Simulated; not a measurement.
Geometry optimisation: input, command and trajectory.

```yaml
crystal:
  lattice:
    - [-2.0551813098, 2.0551813098, 3.2852929806]
    - [2.0551813098, -2.0551813098, 3.2852929806]
    - [2.0551813098, 2.0551813098, -3.2852929806]
  atoms:
    - { symbol: B, position: [0.75, 0.25, 0.5] }
    - { symbol: P, position: [0.0, 0.0, 0.0] }
    - { symbol: O, position: [0.3868995798, 0.2887894456, 0.4215014825] }
    - { symbol: O, position: [0.7112105544, 0.1327120368, 0.0981101342] }
    - { symbol: O, position: [0.8672879632, 0.9653980973, 0.5784985175] }
    - { symbol: O, position: [0.0346019027, 0.6131004202, 0.9018898658] }
basis:
  ecutwfc: 500
kpoints:
  mp_grid: { grid: [8, 8, 8] }
hamiltonian:
  xc: r2scan
scf:
  occupations: { method: gaussian, width: 0.02 }
output:
  forces: true
  stress: true
  eigenvalues: true
relax:
  adjacent_minimum: "off"
  f_tol: 0.01
  max_steps: 30
  cell: { stress_tol: 0.1, fix: [volume] }
```

```bash
dft run input.yaml --threads 2 --pin off --max-ram 5120MiB --backend cpu --events-out ev --progress --plain --runs-dir out
```

Theory: DFT r2SCAN, scalar-relativistic, plane waves, PAW.

The volume is held at 0.88 times that of the relaxed cell.

Of 6 frames 5 are shown, positions in Å and forces in eV/Å; the SCF threshold varies from step to step. Steps run on the plane waves of an earlier cell, with a Pulay correction in the pressure. The basis is chosen afresh for the last frame, the zero of the energies, and at times for earlier ones too; energy and pressure can step there, also at an unchanged geometry. Where two frames share a geometry here, they differ by under 2 meV/atom and 0.3 GPa. The mark taken_back stands on steps that the optimiser undid.

```xyz
6
Lattice="-2.0552 2.0552 3.2853 2.0552 -2.0552 3.2853 2.0552 2.0552 -3.2853" Properties=species:S:1:pos:R:3:forces:R:3 pbc="T T T" step=1 free_energy_over_end_meV_per_atom=6.29 pressure_GPa=16.00
B     0.0000    2.0552    1.6426    0.0000    0.0000    0.0000
P     0.0000    0.0000    0.0000    0.0000    0.0000    0.0000
O     0.6646    1.0679    0.8351    0.5797    0.2234    0.1504
O    -0.9873    1.3906    2.4502    0.2234   -0.5797   -0.1504
O     1.3906    0.9873    4.1204   -0.5797   -0.2234    0.1504
O     3.0425    0.6646   -0.8351   -0.2234    0.5797   -0.1504
6
Lattice="-2.0506 2.0506 3.3000 2.0506 -2.0506 3.3000 2.0506 2.0506 -3.3000" Properties=species:S:1:pos:R:3:forces:R:3 pbc="T T T" step=2 free_energy_over_end_meV_per_atom=2.84 pressure_GPa=13.81
B     0.0000    2.0506    1.6500    0.0000    0.0000    0.0000
P     0.0000    0.0000    0.0000    0.0000    0.0000    0.0000
O     0.6737    1.0664    0.8384    0.3929    0.1483    0.1111
O    -0.9842    1.3769    2.4616    0.1483   -0.3929   -0.1111
O     1.3769    0.9842    4.1384   -0.3929   -0.1483    0.1111
O     3.0348    0.6737   -0.8384   -0.1483    0.3929   -0.1111
6
Lattice="-2.0425 2.0425 3.3262 2.0425 -2.0425 3.3262 2.0425 2.0425 -3.3262" Properties=species:S:1:pos:R:3:forces:R:3 pbc="T T T" step=3 free_energy_over_end_meV_per_atom=0.00 pressure_GPa=9.45
B     0.0000    2.0425    1.6631    0.0000    0.0000    0.0000
P     0.0000    0.0000    0.0000    0.0000    0.0000    0.0000
O     0.6923    1.0636    0.8455    0.0081   -0.0136   -0.0024
O    -0.9789    1.3502    2.4807   -0.0136   -0.0081    0.0024
O     1.3502    0.9789    4.1717   -0.0081    0.0136   -0.0024
O     3.0214    0.6923   -0.8455    0.0136    0.0081    0.0024
6
Lattice="-2.0427 2.0427 3.3257 2.0427 -2.0427 3.3257 2.0427 2.0427 -3.3257" Properties=species:S:1:pos:R:3:forces:R:3 pbc="T T T" step=4 free_energy_over_end_meV_per_atom=0.01 pressure_GPa=9.40 taken_back
B     0.0000    2.0427    1.6629    0.0000    0.0000    0.0000
P     0.0000    0.0000    0.0000    0.0000    0.0000    0.0000
O     0.6929    1.0628    0.8453   -0.0009    0.0283    0.0251
O    -0.9799    1.3498    2.4805    0.0283    0.0009   -0.0251
O     1.3498    0.9799    4.1710    0.0009   -0.0283    0.0251
O     3.0225    0.6929   -0.8453   -0.0283   -0.0009   -0.0251
6
Lattice="-2.0426 2.0426 3.3258 2.0426 -2.0426 3.3258 2.0426 2.0426 -3.3258" Properties=species:S:1:pos:R:3:forces:R:3 pbc="T T T" step=6 free_energy_over_end_meV_per_atom=0.00 pressure_GPa=9.40
B     0.0000    2.0426    1.6629    0.0000    0.0000    0.0000
P     0.0000    0.0000    0.0000    0.0000    0.0000    0.0000
O     0.6926    1.0633    0.8455    0.0023   -0.0028    0.0018
O    -0.9793    1.3500    2.4803   -0.0028   -0.0023   -0.0018
O     1.3500    0.9793    4.1712   -0.0023    0.0028    0.0018
O     3.0219    0.6926   -0.8455    0.0028    0.0023   -0.0018
```

Time: 95 s on 2 threads of Arm Neoverse V2 (shared host), peak memory 0.61 GiB.